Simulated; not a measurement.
Input, command and steps of a relaxation.

```yaml
crystal:
  lattice:
    - [3.8313174605, 0.0, 0.0]
    - [-1.9156587303, 3.3180182508, 0.0]
    - [0.0, 0.0, 6.3326220002]
  atoms:
    - { symbol: Si, position: [0.33333333, 0.66666667, 0.0630095] }
    - { symbol: Si, position: [0.66666667, 0.33333333, 0.5630095] }
    - { symbol: Si, position: [0.33333333, 0.66666667, 0.4369905] }
    - { symbol: Si, position: [0.66666667, 0.33333333, 0.9369905] }
basis:
  ecutwfc: 420
kpoints:
  mp_grid: { grid: [12, 12, 6] }
hamiltonian:
  xc: pbe
scf:
  occupations: { method: gaussian, width: 0.02 }
output:
  forces: true
  stress: true
  eigenvalues: true
relax:
  adjacent_minimum: "off"
  f_tol: 0.005
  max_steps: 80
  cell: { stress_tol: 0.05 }
```

```bash
dft run input.yaml --threads 1 --pin off --max-ram 2560MiB --backend cpu --events-out ev --progress --plain --runs-dir out
```

Theory: DFT PBE, scalar-relativistic, plane waves, PAW.

Of 4 frames 3 are shown, positions in Å and forces in eV/Å; the SCF threshold varies from step to step. Steps run on the plane waves of an earlier cell, with a Pulay correction in the pressure. The basis is chosen afresh for the last frame, the zero of the energies, and at times for earlier ones too; energy and pressure step there, also at an unchanged geometry.

```xyz
4
Lattice="3.8313 0.0000 0.0000 -1.9157 3.3180 0.0000 0.0000 0.0000 6.3326" Properties=species:S:1:pos:R:3:forces:R:3 pbc="T T T" step=1 free_energy_over_end_meV_per_atom=1.40 pressure_GPa=1.43
Si    0.0000    2.2120    0.3990    0.0000    0.0000   -0.0049
Si    1.9157    1.1060    3.5653    0.0000    0.0000   -0.0049
Si    0.0000    2.2120    2.7673    0.0000    0.0000    0.0049
Si    1.9157    1.1060    5.9336    0.0000    0.0000    0.0049
4
Lattice="3.8466 0.0000 0.0000 -1.9233 3.3313 0.0000 0.0000 0.0000 6.3586" Properties=species:S:1:pos:R:3:forces:R:3 pbc="T T T" step=2 free_energy_over_end_meV_per_atom=0.11 pressure_GPa=0.31
Si    0.0000    2.2209    0.4003    0.0000    0.0000   -0.0006
Si    1.9233    1.1104    3.5796    0.0000    0.0000   -0.0006
Si    0.0000    2.2209    2.7789    0.0000    0.0000    0.0006
Si    1.9233    1.1104    5.9582    0.0000    0.0000    0.0006
4
Lattice="3.8513 0.0000 0.0000 -1.9256 3.3353 0.0000 0.0000 0.0000 6.3650" Properties=species:S:1:pos:R:3:forces:R:3 pbc="T T T" step=4 free_energy_over_end_meV_per_atom=0.00 pressure_GPa=0.01
Si    0.0000    2.2235    0.4006    0.0000    0.0000    0.0009
Si    1.9256    1.1118    3.5831    0.0000    0.0000    0.0009
Si    0.0000    2.2235    2.7820    0.0000    0.0000   -0.0009
Si    1.9256    1.1118    5.9645    0.0000    0.0000   -0.0009
```

It took 7.3 s on 1 thread of AMD EPYC 9R45 96-Core Processor (Zen 5), with other jobs on the host, peak memory 0.41 GiB.